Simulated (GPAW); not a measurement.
# SiC (Moissanite 3C) (F-43m) in GPAW: a series of runs

One crystal, SiC (Moissanite 3C), is run at these levels: PBE; tasks: single point.

All numbers are computed with GPAW 26.7.0; they aren't measurements. Logs are shortened: lines on timing, memory, paths and dates and some standing lists are left out, and cuts for length are marked. The log counts tension as positive stress, the text compression.

**What was measured.**

“Insight into the structural, elastic and electronic properties of a new orthorhombic 6O-SiC polytype”, 2020, pmc:7200658 quotes, for a bulk crystal of SiC: band gap 2.4 eV (indirect).

How close the calculation comes is told below.

**1. The crystal as given**

The structure is cubic, space group F-43m (No. 216). The conventional cell has a = 4.358 Å, b = 4.358 Å, c = 4.358 Å, α = 90.00°, β = 90.00°, γ = 90.00°. Si (site symmetry -43m) has 4 C at 1.89 Å as nearest neighbours. C (site symmetry -43m) is surrounded by 4 Si at 1.89 Å.

**2. Single point, PBE**

Input file run.py:

```python
from ase import Atoms
from ase.dft.bandgap import bandgap
from ase.io import write
from ase.units import GPa
from gpaw import GPAW, PW

atoms = Atoms(['Si', 'C'],
              cell=[[0.0, 2.179, 2.179],
                    [2.179, 0.0, 2.179],
                    [2.179, 2.179, 0.0]],
              scaled_positions=[[0.0, 0.0, 0.0],
                                [0.75, 0.75, 0.75]],
              pbc=True)

calc = GPAW(mode=PW(800),
            xc='PBE',
            kpts={'size': (10, 10, 10), 'gamma': True},
            occupations={'name': 'methfessel-paxton', 'order': 0, 'width': 0.015},
            nbands=11,
            convergence={'density': 1e-05, 'energy': 1e-05},
            maxiter=150,
            txt='gpaw.txt')
atoms.calc = calc
energy = atoms.get_potential_energy()
forces = atoms.get_forces()
stress = atoms.get_stress()
calc.write('gs.gpw')
write('result.traj', atoms)
print(f'Energy: {energy:.6f} eV')
print('Forces (eV/A):')
print(forces.round(4))
print('Stress (GPa):', (stress / GPa).round(3))
print('Fermi level:', round(calc.get_fermi_level(), 4), 'eV')
print(f'Gap: {bandgap(calc)[0]:.4f} eV, direct: {bandgap(calc, direct=True)[0]:.4f} eV')
```

Potentials or basis: GPAW PAW data sets (gpaw-data 1.2.1), pw.

Command:

```sh
> OMP_NUM_THREADS=1 python run.py
```

gpaw.txt:

```text
__  _  _
 | _ |_)|_||  |
 |__||  | ||/\| - 26.7.0

Input parameters:
  mode=PW(ecut=800.0),
  convergence={'density': 1e-05, 'energy': 1e-05},
  kpts=MonkhorstPack(size=(10, 10, 10), gamma=True),
  maxiter=150,
  nbands=11,
  occupations=Occupations(name='methfessel-paxton', order=0, width=0.015),
  xc=XC(name='PBE')

Diagonalizing LCAO Hamiltonian
Converting LCAO to pw mode

                 C

       Si

Atoms  # Å, Bohr magnetons
|   | symbol |        x |        y |        z |    initial magnetic moments |
|---|--------|----------|----------|----------|-----------------------------|
| 0 |     Si | 0.000000 | 0.000000 | 0.000000 | ( 0.0000,  0.0000,  0.0000) |
| 1 |      C | 3.268500 | 3.268500 | 3.268500 | ( 0.0000,  0.0000,  0.0000) |

Unit cell  # Å
| periodic |        x |        y |        z |  lengths |    angles |
|----------|----------|----------|----------|----------|-----------|
|      yes | 0.000000 | 2.179000 | 2.179000 | 3.081571 | 60.000000 |
|      yes | 2.179000 | 0.000000 | 2.179000 | 3.081571 | 60.000000 |
|      yes | 2.179000 | 2.179000 | 0.000000 | 3.081571 | 60.000000 |

Number of symmetries: 24
Symmetry operations  # r_c * U_cc + t_c -> r_c
|    | kind |            matrix            |
|----|------|------------------------------|
|  0 |  E   |  1, 0, 0,  0, 1, 0,  0, 0, 1 |
|  1 |  σ   |  1, 0, 0,  0, 0, 1,  0, 1, 0 |
|  2 |  σ   |  1, 0,-1,  0, 1,-1,  0, 0,-1 |
|  3 |  C3  |  1, 0,-1,  0, 0,-1,  0, 1,-1 |
|  4 |  C3  |  1,-1, 0,  0,-1, 1,  0,-1, 0 |
|  5 |  σ   |  1,-1, 0,  0,-1, 0,  0,-1, 1 |
|  6 |  σ   |  0, 1, 0,  1, 0, 0,  0, 0, 1 |
|  7 |  C3  |  0, 1, 0,  0, 0, 1,  1, 0, 0 |
|  8 |  C2  |  0, 1,-1,  1, 0,-1,  0, 0,-1 |
|  9 |  S4  |  0, 1,-1,  0, 0,-1,  1, 0,-1 |
| 10 |  C3  |  0, 0, 1,  1, 0, 0,  0, 1, 0 |
| 11 |  σ   |  0, 0, 1,  0, 1, 0,  1, 0, 0 |
| 12 |  S4  |  0, 0,-1,  1, 0,-1,  0, 1,-1 |
| 13 |  C3  |  0, 0,-1,  0, 1,-1,  1, 0,-1 |
| 14 |  S4  |  0,-1, 1,  1,-1, 0,  0,-1, 0 |
| 15 |  C2  |  0,-1, 1,  0,-1, 0,  1,-1, 0 |
| 16 |  C3  |  0,-1, 0,  1,-1, 0,  0,-1, 1 |
| 17 |  S4  |  0,-1, 0,  0,-1, 1,  1,-1, 0 |
| 18 |  S4  | -1, 1, 0, -1, 0, 1, -1, 0, 0 |
| 19 |  C3  | -1, 1, 0, -1, 0, 0, -1, 0, 1 |
| 20 |  C3  | -1, 0, 1, -1, 1, 0, -1, 0, 0 |
| 21 |  S4  | -1, 0, 1, -1, 0, 0, -1, 1, 0 |
| 22 |  σ   | -1, 0, 0, -1, 1, 0, -1, 0, 1 |
| 23 |  C2  | -1, 0, 0, -1, 0, 1, -1, 1, 0 |

BZ-sampling:
  Number of BZ points: 1000
  Number of IBZ points: 47

  Monkhorst-Pack size: [10, 10, 10]
  Monkhorst-Pack shift: [0.05, 0.05, 0.05]

K-points  # in reciprocal-cell coordinates
|     |                                coordinates |     weight |
|-----|--------------------------------------------|------------|
|   0 | (  0.00000000,   0.00000000,   0.00000000) | 0.00100000 |
|   1 | (  0.10000000,   0.10000000,   0.00000000) | 0.00600000 |
|   2 | (  0.10000000,   0.10000000,   0.10000000) | 0.00800000 |
|   3 | (  0.20000000,   0.10000000,   0.10000000) | 0.01200000 |
|   4 | (  0.20000000,   0.20000000,   0.00000000) | 0.00600000 |
|   5 | (  0.20000000,   0.20000000,   0.10000000) | 0.02400000 |
|   6 | (  0.20000000,   0.20000000,   0.20000000) | 0.00800000 |
|   7 | (  0.30000000,   0.20000000,   0.10000000) | 0.02400000 |
|   8 | (  0.30000000,   0.20000000,   0.20000000) | 0.02400000 |
|   9 | (  0.30000000,   0.30000000,   0.00000000) | 0.00600000 |
| ... |                                            |            |
|  46 | (  0.50000000,   0.50000000,   0.50000000) | 0.00400000 |

Plane wave coefficients: 1090
Cutoff: 800.0 eV

Spin-components: 1 (collinear spins)
Bands:           11
Projectors:      10
Spin-degeneracy: 2
Datatype:        complex128

Parallelization:
  kpt:    1
  domain: 1
  band:   1

Density:
  Valence electrons: 8.0
  Components: 1
  Grid points: [21 21 21]
  Charge: 0.0  # |e|

Potential:
  Grid points: [21 21 21]

species:
  Si:
    name:    Silicon
    Z:       14.0
    valence: 4
    core:    10
    charge:  0.0  # [|e|]
    compensation charges:
      type: gauss
      rc: 0.33  # [Å]
      lmax: 2
    cutoffs:
      filter: 1.86  # [Å]
      core: 2.06  # [Å]
    projectors
    | kind |    occ | energy [eV] | rcut [Å] |
    |------|--------|-------------|----------|
    |   3s |  2.000 |     -10.812 |    1.058 |
    |   3p |  2.000 |      -4.081 |    1.058 |
    |    s |        |      16.399 |    1.058 |
    |    p |        |      23.130 |    1.058 |
    |    d |        |       0.000 |    1.058 |

    Using partial waves for Si as LCAO basis

  C:
    name:    Carbon
    Z:       6.0
    valence: 4
    core:    2
    charge:  0.0  # [|e|]
    compensation charges:
      type: gauss
      rc: 0.20  # [Å]
      lmax: 2
    cutoffs:
      filter: 1.14  # [Å]
      core: 1.14  # [Å]
    projectors
    | kind |    occ | energy [eV] | rcut [Å] |
    |------|--------|-------------|----------|
    |   2s |  2.000 |     -13.751 |    0.635 |
    |   2p |  2.000 |      -5.284 |    0.635 |
    |    s |        |      13.461 |    0.635 |
    |    p |        |      21.927 |    0.635 |
    |    d |        |       0.000 |    0.635 |

    Using partial waves for C as LCAO basis

Reference energy: -8913.972366  # eV

eigensolver:
  PPCG
  Converge bands: occupied
  niter=2

density mixing:
  MSR1-Mixer
  Pratt-step length: 0.05
  Maximum mixing coefficient: 0.75
  Old densities: 10
  SVD Regularization: 0.005
  Good broyden scale: 1.0
  Trust region scale: 1.0
  Backstep threshold: 4.0
  History deletion threshold: 6.0
  Fourier metric: weight=20.0, sigma=0.015

occupation numbers:
  Methfessel-Paxton:
    width: 0.0150  # eV
    order: 0

poisson solver:
  ecut: 6400.0  # eV

xc functional:
  name: PBE with 2 nearest neighbor stencil

convergence criteria:
- Maximum integral of absolute [dens]ity change: 1e-05 electrons / valence electron
- Maximum [total energy] change in last 3 cyles: 1e-05 eV / valence electron
- Maximum integral of absolute [eigenst]ate change: 4e-08 eV^2 / valence electron
maximum number of iterations: 150

SCF iterations
|iter     | |      energy | eigst |  dens |
|---------|-|-------------|-------|-------|
|iter:   1| |  -16.600380 | -0.14 |       |
|iter:   2| |  -16.224167 | -2.40 | -0.56 |
|iter:   3| |  -14.971365 | -0.86 | -0.61 |
|iter:   4| |  -14.976867 | -2.91 | -1.32 |
|iter:   5| |  -14.980123 | -3.44 | -1.68 |
|iter:   6| |  -14.980190 | -5.39 | -2.69 |
|iter:   7| |  -14.980196c| -6.57 | -3.26 |
|iter:   8| |  -14.980196c| -8.21c| -4.13 |
|iter:   9| |  -14.980196c| -8.47c| -5.07c|

Converged in 9 steps
Energy contributions relative to reference atoms: (reference = -8913.972366)

Energy contributions:
  Kinetic:          16.218554
  Coulomb:         -13.664417
  Zero:             -0.014558
  External:          0.000000
  Xc:              -17.519776
  Entropy:          -0.000000
  Spinorbit:         0.000000
  ----------------------------
  Free energy:     -14.980196
  Extrapolated:    -14.980196

dipole moment: (-8.058132, -8.058132, -8.058132)  # |e|*Ang

Fermi level: 9.457
Eigenvalues  # (at kpt = [0.000, 0.000, 0.000])
| band index |      eig [eV] | occ [0-2] |
|------------|---------------|-----------|
|          0 |        -7.165 |     2.000 |
|          1 |         8.249 |     2.000 |
|          2 |         8.249 |     2.000 |
|          3 |         8.249 |     2.000 |
|          4 |        14.507 |     0.000 |
|          5 |        15.550 |     0.000 |
|          6 |        15.550 |     0.000 |
|          7 |        15.550 |     0.000 |
|          8 |        22.761 |     0.000 |
|          9 |        22.762 |     0.000 |
|         10 |        24.741 |     0.000 |

Gap: 1.349 eV
Transition (v -> c):
  (s=0, k=0, n=3, [0.00, 0.00, 0.00]) -> (s=0, k=41, n=4, [0.50, 0.50, 0.00])
Direct/indirect transitions are different
Direct gap: 4.542 eV
Transition at: (s=0, k=41, n=3, [0.50, 0.50, 0.00])

Forces  # eV/Ang
|        x |       y |       z |
|----------|---------|---------|
| -0.00000 | 0.00000 | 0.00000 |  # Si   0
|  0.00000 | 0.00000 | 0.00000 |  # C    1

Stress tensor  # eV/Ang^3
|         x |         y |         z |
|-----------|-----------|-----------|
| -0.028154 | -0.000000 | -0.000000 |
| -0.000000 | -0.028154 |  0.000000 |
| -0.000000 |  0.000000 | -0.028154 |

# Writing to gs.gpw (mode='')
```

It took 14 s on 1 thread of Arm Neoverse V1, shared host; peak memory 0.14 GiB.

What came out:

- Free energy: -14.9802 eV
- Pressure: 4.5 GPa
- Band gap on the k mesh: 1.35 eV, indirect (least direct gap 4.54 eV)

Levels at points of the mesh, in eV from the valence-band top:
```
           k point  band 2  band 3  band 4  band 5  band 6  band 7
(0.00, 0.00, 0.00)    0.00    0.00    0.00    6.26    7.30    7.30
(0.50, 0.50, 0.00)   -7.80   -3.19   -3.19    1.35    4.31   14.03
(0.50, 0.50, 0.50)   -8.55   -1.05   -1.05    5.43    7.22    7.22
```

**3. Single point, PBE**

run.py: that of step 2 with these lines changed.

```diff
@@ -14,9 +14,9 @@
 
-calc = GPAW(mode=PW(800),
+calc = GPAW(mode=PW(550),
             xc='PBE',
-            kpts={'size': (10, 10, 10), 'gamma': True},
-            occupations={'name': 'methfessel-paxton', 'order': 0, 'width': 0.015},
+            kpts={'size': (8, 8, 8), 'gamma': True},
+            occupations={'name': 'fermi-dirac', 'width': 0.05},
             nbands=11,
             convergence={'density': 1e-05, 'energy': 1e-05},
-            maxiter=150,
+            maxiter=80,
             txt='gpaw.txt')
```

Potentials or basis: GPAW PAW data sets (gpaw-data 1.2.1), pw.

Command:

```sh
> OMP_NUM_THREADS=1 python run.py
```

It took 3.7 s on 1 thread of Intel Xeon 6975P-C (Granite Rapids), shared host; peak memory 0.13 GiB.

The run converged, but some of its settings lie outside the range that counts as converged, so its numbers aren't taken as properties of the crystal.

What came out:

| Property | Result |
| --- | --- |
| Free energy | -14.9699 eV |
| Pressure | 4.7 GPa |
| Band gap on the k mesh | 1.35 eV, indirect (least direct gap 4.54 eV) |

Caveat: the cutoff is short for stress and forces, so pressures can be off by a GPa or more.

**4. How close it comes**

Step 2. Measured gap of SiC: 2.4 eV (indirect; quoted in “Insight into the structural, elastic and electronic properties of a new orthorhombic 6O-SiC polytype”, 2020, pmc:7200658). This calculation gives 1.35 eV (-1.05 eV). The value is that of PBE on a finite k mesh, which can miss the band edges, without temperature or zero-point motion. Semilocal functionals fall short of measured gaps as a rule.
